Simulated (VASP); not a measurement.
Here is a VASP 6.6.1 calculation.

Contents of run.py:

```python
from ase.calculators.vasp import Vasp
from ase.dft.bandgap import bandgap
from ase.spacegroup import crystal

atoms = crystal(
    ['La', 'Se'],
    basis=[[0.0, 0.0, 0.0], [0.5, 0.0, 0.0]],
    spacegroup=225,
    setting=1,
    cellpar=[6.06, 6.06, 6.06, 90.0, 90.0, 90.0],
    primitive_cell=True,
)
calc = Vasp(
    directory='calc',
    xc='pbe',
    pp='PBE',
    setups='recommended',
    prec='Accurate',
    encut=520,
    ediff=1e-06,
    ismear=0,
    sigma=0.05,
    lreal=False,
    lasph=True,
    nelm=60,
    algo='Fast',
    isif=2,
    lwave=False,
    lcharg=False,
    kpts=[8, 8, 8],
    gamma=True,
)
atoms.calc = calc

print('energy (eV):', atoms.get_potential_energy())
print('free energy (eV):', atoms.get_potential_energy(force_consistent=True))
print('forces (eV/A):')
print(atoms.get_forces())
print('stress (eV/A^3, Voigt):', atoms.get_stress())
print('Fermi level (eV):', calc.get_fermi_level())
gap, top, bottom = bandgap(calc)
print('band gap (eV):', gap, 'from (spin, k, band)', top, 'to', bottom)
```

Potentials or basis: VASP PAW PBE potentials, release 64 (La, Se).

The run is started by

```sh
$ python run.py
```

Task: Predict the pressure.

Result: 1.6 GPa.

Task: What does it give for the band gap on the k mesh?

Result: None (metal or under the smearing width).

The run has no spin-orbit coupling, so splittings on La are missing.

Cost: the PBE single point behind this (2 atoms in its input) took 34 s of wall time on one MPI rank of Intel Xeon Platinum 8559C (Emerald Rapids). The host was shared, so the time is rough.
